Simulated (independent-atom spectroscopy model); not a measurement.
Data sheet for Cs₂AgF₄ from an independent-atom model

Density 5.015 g/cm³ (from a cell in the Crystallography Open Database); formula mass 450 g/mol; mass fractions Cs 59.1 %, Ag 24.0 %, F 16.9 %.

**Photoelectron survey.** Simulated survey. Each area is atoms × Dirac-Hartree-Slater cross section × dipole angular factor (unpolarised light) × TPP-2M mean free path, with flat transmission and tabulated elemental binding energies, so there are no chemical shifts. The TPP-2M gap parameter is set to 0, which shortens the paths if the solid is an insulator. At this photon energy non-dipole terms are ignored and TPP-2M is extrapolated. Listed are full shells bound by more than 14 eV, with kinetic energy above 150 eV and area above 1 % of the strongest (a doublet is listed only if both partners pass the cuts on binding and kinetic energy, and then whole if its stronger partner passes 1 %); Auger lines and the 2s levels of N, O and F are left out, and shallow levels are bands in real solids.

Conditions: photon energy 5414.7 eV, 54.7° between source and analyser.

```csv
binding energy (eV),assignment,relative intensity
22.7,Cs 5s,2.2
58.3,Ag 4p3/2,5.0
63.7,Ag 4p1/2,2.8
77.5,Cs 4d5/2,9.4
79.8,Cs 4d3/2,6.8
97.0,Ag 4s,3.8
161.3,Cs 4p3/2,22.0
172.4,Cs 4p1/2,12.3
232.3,Cs 4s,13.2
368.3,Ag 3d5/2,9.6
374.0,Ag 3d3/2,6.8
573.0,Ag 3p3/2,28.2
603.8,Ag 3p1/2,15.6
685.4,F 1s,27.1
719.0,Ag 3s,17.6
726.6,Cs 3d5/2,50.5
740.5,Cs 3d3/2,36.3
1003.0,Cs 3p3/2,96.0
1071.0,Cs 3p1/2,52.6
1211.0,Cs 3s,48.3
3351.0,Ag 2p3/2,100.0
3524.0,Ag 2p1/2,52.0
3806.0,Ag 2s,35.4
```

**Electron-excited X-ray lines.** Simulated for a thin foil from relativistic binary-encounter-Bethe cross sections with tabulated yields, Coster-Kronig feeding and branching; no absorption or detector response. Only a fixed set of main lines is modelled (Kα, Kβ; from Sc Lℓ, Lη, Lα, Lβ1-4,6,15, Lγ1-3; from Gd Mα and Mβ, which are rough), and Siegbahn partners within 80 eV are merged at their weighted mean. Lines under 0.5 % are left out.

Conditions: 60 keV beam, spectrum up to 20 keV.

```csv
energy (keV),assignment,relative intensity
0.677,"F Kα1,2",100.0
2.634,Ag Lℓ,1.4
2.984,"Ag Lα1,2",38.5
3.151,Ag Lβ1,14.5
3.223,"Ag Lβ3,4",3.5
3.348,"Ag Lβ2,15",3.5
3.520,Ag Lγ1,1.4
3.747,"Ag Lγ2,3",0.64
3.795,Cs Lℓ,2.5
4.142,Cs Lη,0.80
4.285,"Cs Lα1,2",65.1
4.620,Cs Lβ1,28.7
4.690,"Cs Lβ3,4",11.3
4.781,Cs Lβ6,0.55
4.935,"Cs Lβ2,15",9.9
5.281,Cs Lγ1,4.5
5.549,"Cs Lγ2,3",2.5
```

**Electron mean free paths.** Computed with TPP-2M (inelastic) and free-atom Dirac partial waves (elastic, transport); the effective attenuation length for overlayers is L = λ(1 − 0.738 ω) with albedo ω = λ/(λ + λ_tr). The TPP-2M gap parameter is set to 0, which shortens the paths if the solid is an insulator. Both formulas are extrapolated above 2 keV.

TPP-2M valence count per formula unit: 41; free-electron plasmon energy 19.5 eV.

```
energy (eV)  inelastic λ (nm)  elastic (nm)  transport (nm)  albedo  attenuation length (nm)
        200             0.684         0.597            1.70   0.287                    0.539
        322             0.908         0.735            2.38   0.277                    0.723
        700              1.55          1.08            4.86   0.243                     1.28
       1200              2.34          1.45            9.08   0.205                     1.98
       3000              4.84          2.46            30.1   0.139                     4.35
       4300              6.51          3.08            50.4   0.114                     5.96
       8000              11.0          4.58             127   0.080                     10.3
      10000              13.2          5.30             177   0.070                     12.6
```

**X-ray fluorescence.** Calculated with the Sherman equation for a thick sample under monochromatic light: primary fluorescence only, ideal detector. Only a fixed set of main lines is modelled (Kα, Kβ; from Sc Lℓ, Lη, Lα, Lβ1-4,6,15, Lγ1-3; from Gd Mα and Mβ, which are rough), and Siegbahn partners within 80 eV are merged at their weighted mean. Lines under 1 keV or 0.3 % are left out.

Conditions: 8.048 keV photons, incidence 30°, take-off 60° from the surface.

```
energy (keV)  assignment  relative intensity  depth (μm)
       2.634       Ag Lℓ                0.47         1.3
       2.984    Ag Lα1,2                15.4         1.6
       3.151      Ag Lβ1                 7.2         1.7
       3.223    Ag Lβ3,4                 2.2         1.8
       3.348   Ag Lβ2,15                 1.7         1.9
       3.520      Ag Lγ1                0.64         1.6
       3.747    Ag Lγ2,3                0.37         1.7
       3.795       Cs Lℓ                 3.4         1.7
       4.142       Cs Lη                 1.5         1.8
       4.285    Cs Lα1,2               100.0         1.9
       4.620      Cs Lβ1                60.2         2.1
       4.690    Cs Lβ3,4                21.0         2.2
       4.781      Cs Lβ6                0.98         2.2
       4.935   Cs Lβ2,15                18.2         2.3
       5.281      Cs Lγ1                 8.2         1.9
       5.549    Cs Lγ2,3                 3.8         1.8
```

The depth is the 1/e sampling depth of each line in this geometry.
